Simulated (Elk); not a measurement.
Where the states of TmAu lie

```cif
data_structure
_symmetry_space_group_name_H-M 'Pm-3m'
_symmetry_Int_Tables_number 221
_cell_length_a 3.5160
_cell_length_b 3.5160
_cell_length_c 3.5160
_cell_angle_alpha 90.000
_cell_angle_beta 90.000
_cell_angle_gamma 90.000
_cell_volume 43.47
loop_
_atom_site_label
_atom_site_type_symbol
_atom_site_symmetry_multiplicity
_atom_site_Wyckoff_symbol
_atom_site_fract_x
_atom_site_fract_y
_atom_site_fract_z
_atom_site_occupancy
Tm1 Tm 1 b 0.50000 0.50000 0.50000 1
Au1 Au 1 a 0.00000 0.00000 0.00000 1
```

The runs use the primitive cell with vectors (3.516, 0.000, 0.000), (0.000, 3.516, 0.000), (0.000, 0.000, 3.516) Å, to which the k mesh refers.

The cell comes from COD entry 1510317, which wasn't checked; take it as a given geometry.

Semilocal functionals without a Hubbard term describe localised f shells poorly; where the shell is localised, the real material differs.

Runs of this kind can end on a higher state of the open shell or of the magnetic order, so this needn't be the ground state of the method.

Spin–orbit coupling is left out, though it moves levels of the heavy atoms by tenths of an eV or more.

Computed with DFT, PBE, all-electron APW+lo, Dirac cores, scalar-relativistic bands (Elk 11.2.3 with local patches).

Numerical set-up: a Γ-centred 8×8×8 k mesh, Fermi–Dirac smearing of 0.0272 eV, R·Kmax = 8 on the mean sphere radius, lmax = 10, spin-polarised from start moments Tm1 up, ending with a cell moment of 1.30 μB; no run of a second program bears this one out, and levels, gaps and moments can depend on Elk's basis and start.

States per eV and cell, averaged over 0.4 eV, from -7.8 to 6.6 eV, with energies (bin centres) from the Fermi level; empty bins are left out. The partial columns, the largest 4 alone, are parts inside the muffin-tin spheres by angular momentum, or the part between the spheres (interstitial), summed over atoms of an element and both spins.

```csv
E (eV),spin-up,spin-down,Tm f,Au d,interstitial,Tm d
-7.7,0.01,0.01,0.00,0.00,0.01,0.00
-7.4,0.05,0.05,0.00,0.00,0.05,0.00
-7.0,0.09,0.09,0.00,0.00,0.08,0.00
-6.6,0.14,0.14,0.00,0.02,0.13,0.00
-6.2,0.22,0.22,0.00,0.07,0.18,0.00
-5.8,0.88,0.90,0.00,0.84,0.51,0.05
-5.4,2.33,2.35,0.02,3.18,0.95,0.11
-5.0,3.19,3.19,0.03,5.10,0.89,0.15
-4.7,4.15,4.14,0.05,6.95,0.91,0.15
-4.3,2.13,2.12,0.04,3.52,0.45,0.05
-3.9,0.87,0.85,0.01,1.24,0.25,0.02
-3.5,0.51,0.50,0.02,0.50,0.22,0.03
-3.1,0.54,0.54,0.03,0.42,0.25,0.05
-2.7,0.39,0.38,0.03,0.26,0.19,0.05
-2.3,0.19,0.14,0.05,0.06,0.10,0.02
-2.0,2.67,0.10,2.52,0.04,0.12,0.02
-1.6,6.46,0.16,6.20,0.07,0.21,0.03
-1.2,6.98,0.48,6.85,0.08,0.29,0.06
-0.8,2.60,4.56,6.24,0.09,0.44,0.12
-0.4,0.68,7.47,6.90,0.14,0.58,0.18
0.0,0.71,5.44,4.97,0.14,0.53,0.19
0.4,0.46,2.15,1.69,0.09,0.40,0.18
0.7,0.47,0.59,0.16,0.08,0.39,0.19
1.1,0.62,0.62,0.06,0.11,0.50,0.30
1.5,1.06,1.03,0.03,0.18,0.84,0.74
1.9,0.52,0.67,0.01,0.12,0.47,0.47
2.3,0.50,0.34,0.01,0.05,0.31,0.37
2.7,1.05,1.01,0.03,0.12,0.75,0.90
3.1,0.78,0.84,0.03,0.09,0.57,0.68
3.4,0.95,0.90,0.04,0.11,0.62,0.76
3.8,0.70,0.81,0.03,0.09,0.51,0.62
4.2,0.43,0.46,0.02,0.06,0.30,0.34
4.6,0.50,0.47,0.02,0.07,0.31,0.36
5.0,0.72,0.59,0.02,0.11,0.39,0.62
5.4,1.16,1.00,0.02,0.21,0.57,1.23
5.8,0.80,1.03,0.02,0.15,0.45,1.09
6.1,0.25,0.36,0.01,0.04,0.16,0.33
6.5,0.42,0.34,0.01,0.05,0.22,0.34
```

Task: Which of the resolved shells contributes most within 0.3 eV of the Fermi level?

Result: Tm f, with 79 % of all states there; Au p follows with 4 %.

Task: Where is the centre of the filled Tm f states between -15 eV and the top of the filled states?

Result: -1.00 eV from the Fermi level.

Timing: the Elk run behind this (2 atoms in its input) needed 9.4 min (wall time) on one thread of Intel Xeon Platinum 8259CL (Skylake/Cascade Lake). Launch command: `OMP_NUM_THREADS=1 elk`. The host was shared with other jobs.
